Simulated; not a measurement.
# LaMg$_{3}$: frozen-core PAW against all-electron methods

```yaml
crystal:
  lattice:
    - [0.00000, 3.74650, 3.74650]
    - [3.74650, 0.00000, 3.74650]
    - [3.74650, 3.74650, 0.00000]
  atoms:
    - { symbol: La, position: [0.00000, 0.00000, 0.00000] }
    - { symbol: Mg, position: [0.50000, 0.50000, 0.50000] }
    - { symbol: Mg, position: [0.25000, 0.25000, 0.25000] }
    - { symbol: Mg, position: [0.75000, 0.75000, 0.75000] }
```

Atoms are numbered in the order listed.

The cell is COD entry 1522791, as deposited and not checked against the literature; nothing was relaxed. It is an old determination, and later ones may differ.

No spin–orbit coupling, which matters for the heavy atoms here.

Levels of theory: DFT, LDA, PAW with the program's default frozen-core files, scalar-relativistic; DFT, LDA, all-electron PAW with datasets made for the crystal, scalar-relativistic; DFT, LDA, all-electron LAPW, scalar-relativistic.

For PAW: a Γ-centred 9×9×9 k mesh, Fermi–Dirac smearing of 0.03 eV, cutoff 420 eV, no spin polarisation; the PAW files were made with PBE, and the program remakes their frozen cores for this functional. The crystal-made all-electron datasets (AE datasets) take a cutoff of 240 eV at this cell. LAPW targets a basis error of 0.5 meV/atom. The runs share mesh, smearing and spin set-up. Plane-wave (PAW) pressures include the program's estimate of the Pulay term.

Stress and pressure are positive in compression.

Levels count from the Fermi level.

| quantity | PAW | AE datasets | LAPW |
| --- | --- | --- | --- |
| pressure (GPa) | -2.39 | -2.37 | -2.36 |
| highest filled level at Γ (eV) | -0.803 | -0.805 | -0.805 |
| lowest empty level at Γ (eV) | 0.736 | 0.749 | 0.749 |
| highest filled level at L (eV) | -0.947 | -0.948 | -0.948 |
| lowest empty level at L (eV) | 0.570 | 0.578 | 0.578 |

PAW's pressure differs from the LAPW value by -0.02 GPa.

Run times: 3 timed runs behind this (inputs of 4 atoms) took 27 to 54 s of wall time each, on one thread of Arm Neoverse V1. Launch command: `dft run input.yaml --threads 1 --pin off --max-ram 4096MiB --backend cpu --events-out ev --progress --plain --runs-dir out`. The hosts were shared, and the program was a development build.
